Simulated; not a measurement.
# SnS2 (Berndtite-2T) (P-3m1): notebook

Runs on SnS2 (Berndtite-2T). Level: PBEsol. Tasks: single point.

Program: an electronic-structure code. These are calculated values, not measurements. Logs are shortened: lines on timing, memory, paths and dates and some standing lists are left out, and cuts for length are marked.

**1. The crystal as given**

The structure is trigonal, space group P-3m1 (No. 164). The conventional cell has a = 3.639 Å, b = 3.639 Å, c = 5.868 Å, α = 90.00°, β = 90.00°, γ = 120.00°. Sn (site symmetry -3m) is surrounded by 6 S at 2.56 Å. S (site symmetry 3m) is surrounded by 3 Sn at 2.56 Å.

**2. Single point, PBEsol, 21.09 Å³/atom (volume scaled by 0.94)**

Contents of input.yaml:

```yaml
crystal:
  lattice:
    - [3.5647138496, 0.0, 0.0]
    - [-1.7823569248, 3.087132751, 0.0]
    - [0.0, 0.0, 5.7482112859]
  atoms:
    - { symbol: Sn, position: [0.0, 0.0, 0.0] }
    - { symbol: S, position: [0.6666666667, 0.3333333333, 0.75] }
    - { symbol: S, position: [0.3333333333, 0.6666666667, 0.25] }
kpoints:
  mp_grid: { grid: [8, 8, 5] }
scf:
  occupations: { method: fermi_dirac, width: 0.05 }
hamiltonian:
  xc: pbesol
  pseudopotentials: { kind: all_electron, lapw: { basis_error: 0.001 } }
output:
  forces: true
  stress: true
  eigenvalues: true
```

Potentials or basis: all-electron LAPW, scalar-relativistic.

Launch:

```
dft run input.yaml --threads 2 --pin off --max-ram 8192MiB --backend cpu --events-out ev --progress --plain --runs-dir out
```

What it wrote:

```text
Warning: RAYON_NUM_THREADS=2 ignored (pool sized by the plan → 2); use --threads N
LAPW: plane waves up to 8.081 Å⁻¹, error target 1.0e-3 eV per atom; small_component_spin mean_spin; S in spheres of 1.092 Å, 14 of its electrons in bands, Dirac shells []; Sn in spheres of 1.418 Å, 22 of its electrons in bands, Dirac shells [] (how accurate: hamiltonian.pseudopotentials.lapw.basis_error, Limitations)
Engine: dft, aarch64-unknown-linux-gnu
Pseudopotentials: kind: all_electron
Pseudopotential: Sn, LAPW, valence charge 22, lapw/all_electron/scalar/gaussian/Sn, Koelling and Harmon's equation, gaussian nucleus
Pseudopotential: S, LAPW, valence charge 14, lapw/all_electron/scalar/gaussian/S, Koelling and Harmon's equation, gaussian nucleus
Functional definition: PBEsol
  exchange = pbesol_x
  correlation = pbesol_c
Crystal: 3 atoms, lattice volume = 63.258 Å³
Basis set: ecut = 248.8050410029928 eV, 573 PW (Γ), exchange–correlation at level 2
Bands: 30, of which v1, the nominal top of the filled ones, is band 25 counted from 1 (24 counted from 0)
Symmetry: 12 space group operations
Space group: P-3m1 (ITA 164), of the structure as read, at distance tolerance 4.0e-5 Å
k-points: 40 of 320
Non-local potential: Sn, projectors of the file, none
Non-local potential: S, projectors of the file, none
Initial density: superposition of atomic densities (chi_scale 0.1, normalization cell, long waves kept (reshape's long-wave potential 0.14 eV rms))
Initial wavefunctions: plane waves of lowest kinetic energy (no species holds an atomic orbital)
Functional: x = pbesol(κ = 0.804, μ = 0.12345679012345678), c = pbesol(β = 0.046)
iter 1 solved again at ethr=2.53e-3 eV; its pass at ethr=1.00e-1 eV (dr2=1.26e0 eV) is discarded
SCF iter   1: F=—  HF=-189707.726803 eV  |F-HF|=—  |Δ(HF+E_count)|=         —  Δρ=3.74e-2  dr2=1.26e0  ethr=2.53e-3  ⟨swp⟩=2.0  Hψ=8278  notcnv=0
preconditioner: auto → Resta (q_TF=auto, 2.623 Å⁻¹)  ε∞=3.1  [insulator: Δε(μ)=2.055 eV  Ē_g=16.454 eV  σ=0.050 eV  W_gap=1.00  n_scr=22 (ndim 8)  ℏωp=23.8 eV  f_vac=0.069  D(μ)=0.00/eV (n_scr^D=0)  ε∞_Penn≈3.1]
SCF iter   2: F=—  HF=-189707.265132 eV  |F-HF|=—  |Δ(HF+E_count)|=   4.62e-1  Δρ=1.59e-2  dr2=1.82e-1  ethr=2.53e-3  ⟨swp⟩=3.0  Hψ=3534  notcnv=0
SCF iter   3: F=—  HF=-189707.224186 eV  |F-HF|=—  |Δ(HF+E_count)|=   4.09e-2  Δρ=6.95e-3  dr2=3.43e-2  ethr=3.64e-4  ⟨swp⟩=2.0  Hψ=3440  notcnv=0
iter 4 solved again at ethr=2.91e-6 eV; its pass at ethr=6.87e-5 eV (dr2=1.45e-3 eV) is discarded
SCF iter   4: F=—  HF=-189707.221884 eV  |F-HF|=—  |Δ(HF+E_count)|=         —  Δρ=1.42e-3  dr2=1.43e-3  ethr=2.91e-6  ⟨swp⟩=2.0  Hψ=5836  notcnv=0
the basis was enlarged: its passes take 1.1 MiB over the memory plan, 2 of 2 planned eigensolver slots
SCF iter   5: F=—  HF=-189707.221802 eV  |F-HF|=—  |Δ(HF+E_count)|=   8.15e-5  Δρ=3.54e-4  dr2=8.15e-5  ethr=2.87e-6  ⟨swp⟩=2.3  Hψ=3255  notcnv=0
SCF iter   6: F=—  HF=-189707.221864 eV  |F-HF|=—  |Δ(HF+E_count)|=   6.20e-5  Δρ=1.47e-4  dr2=1.40e-5  ethr=1.63e-7  ⟨swp⟩=3.0  Hψ=3361  notcnv=0
SCF iter   7: F=—  HF=-189707.221888 eV  |F-HF|=—  |Δ(HF+E_count)|=   2.40e-5  Δρ=3.19e-5  dr2=9.87e-7  ethr=2.81e-8  ⟨swp⟩=3.0  Hψ=3466  notcnv=0
SCF iter   8: F=-189707.221890 eV  HF=-189707.221890 eV  |F-HF|=9.42e-8  |Δ(HF+E_count)|=   2.06e-6  Δρ=8.54e-6  dr2=6.68e-8  ethr=1.97e-9  ⟨swp⟩=3.0  Hψ=3559  notcnv=0
SCF 1 converged in 8 iterations: F = -189707.221890 eV  dr2 = 6.68e-8
SCF converged after 8 iterations
Free energy (F): -189707.221890 eV
Harris-Foulkes:  -189707.221890 eV  (|F-HF|=9.42e-8)
Internal energy: -189707.221890 eV  (E = F + TS)
E sigma→0 (E₀):  -189707.221890 eV
Entropy (-TS):   -0.000000 eV (-0.000 meV/atom)
Fermi energy:    9.996833 eV
--- Per-component energies (eV) ---
  E_band       = -3201.213343
  E_kinetic    = 198480.713708
  E_xc         = -5785.720255
  E_electrostatic = -382402.215343  (all electrons and nuclei)
  E_smearing   = -0.000000  (= −TS)
  E_closure    = 0.000000  (closes the sum)
  E_atoms      = -189693.124775  (free atoms, spherical and without spin; not in F)
  Σ components = -189707.221890   (vs F -189707.221890, Δ=0.00e0)
  Basis errors (estimates in eV, not in F): energy 5.1e-4 per atom: plane waves 4.7e-4 (2.7e-4 summed), levels above the bands 1.2e-62, relativity 1.0e-8, radial functions 4.4e-5, core shells 2.9e-8; eigenvalues (radial functions only) 4.3e-6; not estimated: angular momenta, meshes, grids; target (lapw.basis_error) 1.0e-3; muffin-tin radii S 1.092 Å, Sn 1.418 Å
--- Forces (eV/Å), atoms counted from 1 ---
  atom   1  Sn     0.00000000     0.00000000     0.00000000
  atom   2  S     -0.00000000     0.00000000    -0.77202530
  atom   3  S      0.00000000    -0.00000000     0.77202530
  max |Σ_I F_I| component: 4.63e-18 eV/Å
--- Stress (GPa, compression-positive) ---
        7.428927       0.000000       0.000000
        0.000000       7.428927       0.000000
        0.000000      -0.000000       6.983992
  P = ⅓ Tr σ = 7.2806 GPa (72.806 kbar)
--- Band table (eV; the first three rows and the last of 40) ---
  k-point 0: bands = ["-194.8512", "-194.8512", "-139.9162", "-139.9162", "-139.9162", "-139.9162", "-139.8752", "-139.8752", "-119.4311", "-75.2827", "-75.2827", "-75.2745", "-11.7375", "-11.7375", "-11.6755", "-11.6385", "-11.6385", "-5.1744", "-2.7935", "3.3149", "8.5118", "8.5118", "8.8367", "8.8367", "9.2475", "11.5250", "12.7978", "14.7147", "14.7147", "18.0602"]
  k-point 1: bands = ["-194.8512", "-194.8512", "-139.9162", "-139.9162", "-139.9162", "-139.9162", "-139.8752", "-139.8752", "-119.4311", "-75.2827", "-75.2827", "-75.2745", "-11.7375", "-11.7375", "-11.6753", "-11.6385", "-11.6385", "-5.1159", "-2.9437", "3.6917", "8.4541", "8.4717", "8.4717", "8.8979", "8.8979", "12.0550", "12.8446", "14.6066", "14.6066", "18.1022"]
  k-point 2: bands = ["-194.8512", "-194.8512", "-139.9162", "-139.9162", "-139.9162", "-139.9162", "-139.8752", "-139.8752", "-119.4311", "-75.2827", "-75.2827", "-75.2745", "-11.7375", "-11.7375", "-11.6752", "-11.6385", "-11.6385", "-5.0066", "-3.1897", "4.4929", "7.2562", "8.4245", "8.4245", "8.9801", "8.9801", "12.6227", "12.9224", "14.4427", "14.4427", "18.0355"]
  k-point 39: bands = ["-194.8512", "-194.8512", "-139.9162", "-139.9162", "-139.9162", "-139.9162", "-139.8752", "-139.8752", "-119.4311", "-75.2835", "-75.2833", "-75.2744", "-11.7986", "-11.7456", "-11.6568", "-11.6227", "-11.6026", "-2.4729", "-2.1605", "1.7742", "4.5368", "4.9185", "5.7263", "8.5449", "8.8309", "12.3042", "14.6550", "14.8769", "16.3962", "17.0552"]
```

Wall time 7.3 s (2 threads of Arm Neoverse V2, shared host); peak memory 0.37 GiB.

Results:

| Property | Result |
| --- | --- |
| Free energy | -189707.2219 eV |
| Pressure | 7.3 GPa |
| Largest force | 0.772 eV/Å |
| Band gap on the k mesh | 1.51 eV, indirect (least direct gap 2.01 eV) |

Caveat: spin-orbit coupling is left out, which moves the levels of the heavy elements; an odd mesh through Γ misses points on the zone boundary, where band edges often lie; this functional lacks dispersion, which binds the layers, so the pressure and a relaxed spacing across them are unreliable.

**3. Single point, PBEsol, 21.53 Å³/atom (volume scaled by 0.96)**

input.yaml: that of step 2 with these lines changed.

```diff
@@ -2,5 +2,5 @@
   lattice:
-    - [3.5647138496, 0.0, 0.0]
-    - [-1.7823569248, 3.087132751, 0.0]
-    - [0.0, 0.0, 5.7482112859]
+    - [3.5898182954, 0.0, 0.0]
+    - [-1.7949091477, 3.1088738388, 0.0]
+    - [0.0, 0.0, 5.7886929809]
   atoms:
```

Potentials or basis: all-electron LAPW, scalar-relativistic.

Launch:

```
dft run input.yaml --threads 2 --pin off --max-ram 8192MiB --backend cpu --events-out ev --progress --plain --runs-dir out
```

Wall time 7.2 s (2 threads of Arm Neoverse V2, shared host); peak memory 0.37 GiB.

The run converged. Its results:

- Free energy: -189707.2733 eV
- Pressure: 5.0 GPa
- Largest force: 0.528 eV/Å
- Band gap on the k mesh: 1.46 eV, indirect (least direct gap 1.96 eV)

Caveat: spin-orbit coupling is left out, which moves the levels of the heavy elements; an odd mesh through Γ misses points on the zone boundary, where band edges often lie; this functional lacks dispersion, which binds the layers, so the pressure and a relaxed spacing across them are unreliable.

**4. Single point, PBEsol, 21.98 Å³/atom (volume scaled by 0.98)**

input.yaml: that of step 3 with these lines changed.

```diff
@@ -2,5 +2,5 @@
   lattice:
-    - [3.5898182954, 0.0, 0.0]
-    - [-1.7949091477, 3.1088738388, 0.0]
-    - [0.0, 0.0, 5.7886929809]
+    - [3.6145764453, 0.0, 0.0]
+    - [-1.8072882227, 3.1303150256, 0.0]
+    - [0.0, 0.0, 5.828616263]
   atoms:
```

Launch:

```
dft run input.yaml --threads 2 --pin off --max-ram 8192MiB --backend cpu --events-out ev --progress --plain --runs-dir out
```

Wall time 7.2 s (2 threads of Arm Neoverse V2, shared host); peak memory 0.37 GiB.

It converged, with:

| Quantity | Value |
| --- | --- |
| Free energy | -189707.3066 eV |
| Pressure | 3.0 GPa |
| Largest force | 0.304 eV/Å |
| Band gap on the k mesh | 1.42 eV, indirect (least direct gap 1.91 eV) |

Caveat: spin-orbit coupling is left out, which moves the levels of the heavy elements; an odd mesh through Γ misses points on the zone boundary, where band edges often lie; this functional lacks dispersion, which binds the layers, so the pressure and a relaxed spacing across them are unreliable.

**5. Single point, PBEsol, 22.43 Å³/atom**

input.yaml: that of step 4 with these lines changed.

```diff
@@ -2,5 +2,5 @@
   lattice:
-    - [3.6145764453, 0.0, 0.0]
-    - [-1.8072882227, 3.1303150256, 0.0]
-    - [0.0, 0.0, 5.828616263]
+    - [3.639, 0.0, 0.0]
+    - [-1.8195, 3.1514664444, 0.0]
+    - [0.0, 0.0, 5.868]
   atoms:
```

Launch:

```
dft run input.yaml --threads 2 --pin off --max-ram 8192MiB --backend cpu --events-out ev --progress --plain --runs-dir out
```

It took 7.3 s on 2 threads of Arm Neoverse V2, shared host; peak memory 0.37 GiB.

The run converged. Its results:

* Free energy: -189707.3238 eV
* Pressure: 1.2 GPa
* Largest force: 0.097 eV/Å
* Band gap on the k mesh: 1.37 eV, indirect (least direct gap 1.87 eV)

Caveat: spin-orbit coupling is left out, which moves the levels of the heavy elements; an odd mesh through Γ misses points on the zone boundary, where band edges often lie; this functional lacks dispersion, which binds the layers, so the pressure and a relaxed spacing across them are unreliable.

**6. Single point, PBEsol, 22.88 Å³/atom (volume scaled by 1.02)**

input.yaml: that of step 5 with these lines changed.

```diff
@@ -2,5 +2,5 @@
   lattice:
-    - [3.639, 0.0, 0.0]
-    - [-1.8195, 3.1514664444, 0.0]
-    - [0.0, 0.0, 5.868]
+    - [3.6631000401, 0.0, 0.0]
+    - [-1.83155002, 3.1723376913, 0.0]
+    - [0.0, 0.0, 5.9068620597]
   atoms:
```

Potentials or basis: all-electron LAPW, scalar-relativistic.

Launch:

```
dft run input.yaml --threads 2 --pin off --max-ram 8192MiB --backend cpu --events-out ev --progress --plain --runs-dir out
```

Run time: 7.3 s. Hardware: 2 threads of Arm Neoverse V2, shared host; peak memory 0.37 GiB.

The run converged. Its results:

| Quantity | Value |
| --- | --- |
| Free energy | -189707.3266 eV |
| Pressure | -0.5 GPa |
| Largest force | 0.093 eV/Å |
| Band gap on the k mesh | 1.33 eV, indirect (least direct gap 1.76 eV) |

Caveat: spin-orbit coupling is left out, which moves the levels of the heavy elements; an odd mesh through Γ misses points on the zone boundary, where band edges often lie; this functional lacks dispersion, which binds the layers, so the pressure and a relaxed spacing across them are unreliable.

**7. Single point, PBEsol, 23.33 Å³/atom (volume scaled by 1.04)**

input.yaml: that of step 6 with these lines changed.

```diff
@@ -2,5 +2,5 @@
   lattice:
-    - [3.6631000401, 0.0, 0.0]
-    - [-1.83155002, 3.1723376913, 0.0]
-    - [0.0, 0.0, 5.9068620597]
+    - [3.6868870705, 0.0, 0.0]
+    - [-1.8434435353, 3.192937864, 0.0]
+    - [0.0, 0.0, 5.9452193816]
   atoms:
```

Launch:

```
dft run input.yaml --threads 2 --pin off --max-ram 8192MiB --backend cpu --events-out ev --progress --plain --runs-dir out
```

Wall time 7.2 s (2 threads of Arm Neoverse V2, shared host); peak memory 0.37 GiB.

Results (log left out):

```
Free energy            : -189707.3165 eV
Pressure               : -1.9 GPa
Largest force          : 0.267 eV/Å
Band gap on the k mesh : 1.29 eV, indirect (least direct gap 1.65 eV)
```

Caveat: spin-orbit coupling is left out, which moves the levels of the heavy elements; an odd mesh through Γ misses points on the zone boundary, where band edges often lie; this functional lacks dispersion, which binds the layers, so the pressure and a relaxed spacing across them are unreliable.

**8. Single point, PBEsol, 23.78 Å³/atom (volume scaled by 1.06)**

input.yaml: that of step 7 with these lines changed.

```diff
@@ -2,5 +2,5 @@
   lattice:
-    - [3.6868870705, 0.0, 0.0]
-    - [-1.8434435353, 3.192937864, 0.0]
-    - [0.0, 0.0, 5.9452193816]
+    - [3.7103710608, 0.0, 0.0]
+    - [-1.8551855304, 3.2132755961, 0.0]
+    - [0.0, 0.0, 5.983088042]
   atoms:
```

Launch:

```
dft run input.yaml --threads 2 --pin off --max-ram 8192MiB --backend cpu --events-out ev --progress --plain --runs-dir out
```

Run time: 7.1 s. Hardware: 2 threads of Arm Neoverse V2, shared host; peak memory 0.37 GiB.

The run converged. Its results:

| Item | Value |
| --- | --- |
| Free energy | -189707.2949 eV |
| Pressure | -3.2 GPa |
| Largest force | 0.428 eV/Å |
| Band gap on the k mesh | 1.25 eV, indirect (least direct gap 1.55 eV) |

Caveat: spin-orbit coupling is left out, which moves the levels of the heavy elements; an odd mesh through Γ misses points on the zone boundary, where band edges often lie; this functional lacks dispersion, which binds the layers, so the pressure and a relaxed spacing across them are unreliable.
